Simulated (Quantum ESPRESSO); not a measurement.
The system is Li2S.

```xyz
3
Lattice="0.0000 2.8445 2.8445 2.8445 0.0000 2.8445 2.8445 2.8445 0.0000" Properties=species:S:1:pos:R:3 pbc="T T T"
S     0.0000    0.0000    0.0000
Li    4.2668    4.2668    4.2668
Li    1.4223    1.4223    1.4223
```

```yaml
Program: Quantum ESPRESSO 7.5
Task: single point
Functional: PBE
Potentials_or_basis: SSSP 1.3 efficiency PBE
Cutoff: 748 eV
Density_cutoff: 5987 eV
k_mesh: 8 × 8 × 8
Occupations: fermi-dirac, width 0.05 eV
Spin: no spin polarisation
```

On this cell: pressure 0.4 GPa; largest force zero by symmetry; band gap on the k mesh 3.39 eV, indirect (least direct gap 4.29 eV).

The same run follows on a disturbed copy (atoms moved at random, drawn with an rms of 0.05 Å):

```
CELL_PARAMETERS angstrom
0.00000 2.84450 2.84450
2.84450 0.00000 2.84450
2.84450 2.84450 0.00000
ATOMIC_POSITIONS crystal
S 0.00031 0.99598 0.01572
Li 0.73735 0.74867 0.74925
Li 0.24848 0.25826 0.24479
```

Q: What changes?

A: The energy moves by +5.0 meV/atom; pressure 0.5 GPa; largest force 0.283 eV/Å; band gap on the k mesh 3.34 eV, indirect (least direct gap 4.24 eV).

Forces in eV/Å, atoms in the order of the input:
```
S   -0.093 -0.267  0.012
Li   0.072  0.166  0.086
Li   0.021  0.100 -0.097
```

Stress tensor (GPa, compression positive):
```
 0.51 -0.13 -0.08
-0.13  0.43 -0.06
-0.08 -0.06  0.56
```

A k mesh can miss the band edges.

Of two timed runs behind this (PBE single point; inputs of 3 atoms), the shorter took 19 s of wall time and the longer 1.9 min, on one thread of Arm Neoverse V2. Launch command of the longer: `OMP_NUM_THREADS=1 pw.x -in pw.in > pw.out`. The hosts were shared, so the times are rough.
